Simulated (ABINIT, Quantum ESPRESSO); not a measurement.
This is a calculation of SrNbO3 for ABINIT 10.8.3 (patched build). The cell comes from a database or a generator and needn't be the stable form of this composition.

File run.abi:

```
# Pseudopotentials
pp_dirpath "./"
pseudos "Nb.upf, Sr.upf, O.upf"

# Structure
acell 7.6905990524 7.6905990524 7.6905990524
rprim
     1.0000000000     0.0000000000     0.0000000000
     0.0000000000     1.0000000000     0.0000000000
     0.0000000000     0.0000000000     1.0000000000
ntypat 3
znucl 41 38 8
natom 5
typat 1 2 3 3 3
xred
     0.0000000000     0.0000000000     0.0000000000
     0.5000000000     0.5000000000     0.5000000000
     0.5000000000     0.0000000000     0.0000000000
     0.0000000000     0.0000000000     0.5000000000
     0.0000000000     0.5000000000     0.0000000000

# Plane-wave basis
ecut 42.0

# k points
kptopt 1
ngkpt 7 7 7
nshiftk 1
shiftk 0.0 0.0 0.0

# Exchange and correlation
ixc -116133

# Bands and occupations
nband 25
occopt 3
tsmear 0.00183747

# SCF cycle
nstep 100
tolvrs 1.0e-10

# Output
iomode 3
prtwf 0
prtden 0
prteig 0
prtebands 0
```

Potentials or basis: PseudoDojo NC SR PBEsol v0.4.1 standard.

Launch:

```sh
$ abinit run.abi > log 2>&1
```

Question: Set up the same calculation for Quantum ESPRESSO 7.5. Potentials or basis there: GBRV 1.5 PBEsol, cutoff 612 eV.

Answer: As run (cutoffs and basis follow the program's own potentials, and thresholds, step limits or extra output files can differ):

File pw.in:

```
&CONTROL
  calculation = 'scf'
  prefix = 'pwscf'
  outdir = './tmp'
  pseudo_dir = './pseudo'
  tprnfor = .true.
  tstress = .true.
  disk_io = 'low'
/
&SYSTEM
  ibrav = 0
  nat = 5
  ntyp = 3
  ecutwfc = 45
  ecutrho = 360
  nbnd = 29
  occupations = 'smearing'
  smearing = 'fd'
  degauss = 0.00367493
/
&ELECTRONS
  conv_thr = 1d-09
  electron_maxstep = 120
  mixing_beta = 0.5
/
ATOMIC_SPECIES
Nb    92.9064 nb_pbesol_v1.uspp.F.UPF
Sr    87.6200 sr_pbesol_v1.uspp.F.UPF
O     15.9990 o_pbesol_v1.2.uspp.F.UPF
CELL_PARAMETERS angstrom
   4.0696897567    0.0000000000    0.0000000000
   0.0000000000    4.0696897567    0.0000000000
   0.0000000000    0.0000000000    4.0696897567
ATOMIC_POSITIONS crystal
Nb     0.0000000000    0.0000000000    0.0000000000
Sr     0.5000000000    0.5000000000    0.5000000000
O      0.5000000000    0.0000000000    0.0000000000
O      0.0000000000    0.0000000000    0.5000000000
O      0.0000000000    0.5000000000    0.0000000000
K_POINTS automatic
7 7 7 0 0 0
```

File pp_density.in:

```
&INPUTPP
  prefix = 'pwscf'
  outdir = './tmp'
  filplot = 'density.dat'
  plot_num = 0
/
&PLOT
  nfile = 1
  filepp(1) = 'density.dat'
  iflag = 3
  output_format = 6
  fileout = 'density.cube'
/
```

pp_potential.in

```
&INPUTPP
  prefix = 'pwscf'
  outdir = './tmp'
  filplot = 'potential.dat'
  plot_num = 11
/
&PLOT
  nfile = 1
  filepp(1) = 'potential.dat'
  iflag = 3
  output_format = 6
  fileout = 'potential.cube'
/
```

Potentials or basis: GBRV 1.5 PBEsol.

Command:

```console
$ OMP_NUM_THREADS=1 mpirun -n 2 pw.x -nk 2 -in pw.in > pw.out
$ OMP_NUM_THREADS=1 mpirun -n 1 pp.x -in pp_density.in > pp_density.out
$ OMP_NUM_THREADS=1 mpirun -n 1 pp.x -in pp_potential.in > pp_potential.out
```

Both were run:

|  | ABINIT | Quantum ESPRESSO |
| --- | --- | --- |
| Pressure | -7.0 GPa | -6.8 GPa |

Pressure is positive in compression.

Wall time with 5 atoms in the input: PBEsol single point in Quantum ESPRESSO, 25 s on 2 MPI ranks of Arm Neoverse V2. The hosts were shared with other jobs, which can slow a run.
